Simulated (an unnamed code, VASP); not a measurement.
# TiH in VASP and in the unnamed code

```
Ti H
1.0
     2.94749    0.00000    0.00000
     0.00000    2.94749    0.00000
     0.00000    0.00000    4.56814
Ti H
2 2
Cartesian
  1.1937 0.0000 2.0671
  0.0000 1.4737 0.0000
  0.2800 0.0000 1.3590
  0.0000 0.0000 3.4261
```

Change from the starting cell: shortest bond scaled by 0.62, LAPW.

Alike in both runs: task single point; functional LDA; k mesh 8 × 8 × 5; occupations fermi-dirac, width 0.05 eV; no spin polarisation.

|  | VASP | unnamed code |
| --- | --- | --- |
| version | VASP 6.6.1 | unnamed code |
| potentials or method | VASP PAW LDA potentials, release 64 (Ti_sv, H), cutoff 520 eV | all-electron LAPW, scalar-relativistic |

```tsv
	VASP	unnamed code	unnamed code less VASP
pressure (GPa)	18.1	17.3	-0.82
largest component of the traceless stress (GPa)	40.54	39.19	-1.352
rms of the force components (eV/Å)	8.003	7.753	-0.2503
```

Atom by atom the forces differ by 0.250 eV/Å (rms over components). The unnamed code ran all-electron here, so the differences hold the error of VASP's frozen core and of both bases.

Caveats: so large a pressure means that the cell lies far from this level's equilibrium, or that cutoff or potentials fall short (VASP); forces of over 1 eV/Å show positions far from the minimum, so gaps and moduli don't describe the material at rest.

Run times:

- unnamed code: 56 s of wall time on 1 thread of an AMD EPYC 9R45 (Zen 5), started by `dft run input.yaml --threads 1 --pin off --max-ram 3072MiB --backend cpu --events-out ev --progress --plain --runs-dir out`.

Each time is that of a single run on a shared host, so it is rough. A time includes anything else that the run computed. The unnamed code was a development build. These times show the scale of the cost.
